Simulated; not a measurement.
CaIrO3:

```xyz
10
Lattice="1.5733 -4.9345 0.0000 1.5733 4.9345 0.0000 0.0000 0.0000 7.3019" Properties=species:S:1:pos:R:3 pbc="T T T"
Ir    0.0000    0.0000    0.0000
Ir    0.0000    0.0000    3.6509
Ca    1.5733   -2.4692    1.8255
Ca    1.5733    2.4692    5.4764
O     1.5733   -1.2593    4.0197
O     1.5733    1.2593    0.3687
O     1.5733    1.2593    3.2822
O     1.5733   -1.2593    6.9332
O     1.5733    4.1884    1.8255
O     1.5733   -4.1884    5.4764
```

Base run:

- Program: an electronic-structure code
- Functional: LDA
- Potentials or basis: built-in PAW
- Cutoff: 420 eV (not typed: the program's choice for these potentials)
- k mesh: 7 × 7 × 3
- Occupations: fermi-dirac, width 0.05 eV
- Spin: no spin polarisation

Its results: band gap on the k mesh none (metal or under the smearing width); pressure -10.0 GPa; largest force 0.551 eV/Å.

Q: The run is repeated on the same cell with these changes: functional from LDA to PBEsol. What comes out?

A: Band gap on the k mesh none (metal or under the smearing width); pressure -4.0 GPa; largest force 0.378 eV/Å.

PBEsol binds less tightly than LDA, so the same cell stands under more pressure.

Caveats: spin-orbit coupling is left out, which moves the levels of the heavy elements; the PAW data sets come from PBE, with cores solved anew for the run's functional, which leaves a small shift of forces and pressure.

Wall-clock times with 10 atoms in the input: LDA band structure, 11 s; PBEsol band structure, 12 s. They ran on 4 threads of Arm Neoverse V2. Launch command: `dft run input.yaml --threads 4 --pin off --max-ram 11264MiB --backend cpu --events-out ev --progress --plain --runs-dir out`. Each time covers all that its run computed. The hosts were shared with other jobs. The program was a development build.
